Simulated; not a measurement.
TiS2:

```
CELL_PARAMETERS angstrom
3.41200 0.00000 0.00000
-1.70600 2.95488 0.00000
0.00000 0.00000 5.69500
ATOMIC_POSITIONS crystal
Ti 0.00000 0.00000 0.00000
S 0.66667 0.33333 0.75000
S 0.33333 0.66667 0.25000
```

Base run:

* Program: an electronic-structure code
* Functional: PBEsol
* Potentials or basis: all-electron LAPW, scalar-relativistic
* Cutoff: 230 eV (chosen from the basis error)
* Basis error allowed: 0.002 eV/atom
* k mesh: 9 × 9 × 5
* Occupations: fermi-dirac, width 0.05 eV
* Spin: no spin polarisation
* Hubbard terms: Ti d U = 6 eV

Its results: band gap on the k mesh 0.99 eV, indirect (least direct gap 1.39 eV); pressure 3.2 GPa; largest force 0.017 eV/Å.

Question: The run is repeated on the same cell with these changes: hubbard terms from Ti d U = 6 eV to Ti d U = 4 eV. What comes out?

Answer: Band gap on the k mesh 0.45 eV, indirect (least direct gap 0.91 eV); pressure 0.6 GPa; largest force 0.147 eV/Å.

Caveats: U is the effective U less J, on atomic orbitals that reach past the spheres; an odd mesh through Γ misses points on the zone boundary, where band edges often lie; the density of states is complete only up to the lowest level of the last band computed.

Run times: of two timed runs behind this (inputs of 3 atoms), the shorter took 11 s of wall time and the longer 12 s, on 2 threads of Arm Neoverse V1. Launch command: `dft run input.yaml --threads 2 --pin off --max-ram 8192MiB --backend cpu --events-out ev --progress --plain --runs-dir out`. The hosts were shared, and the program was a development build.
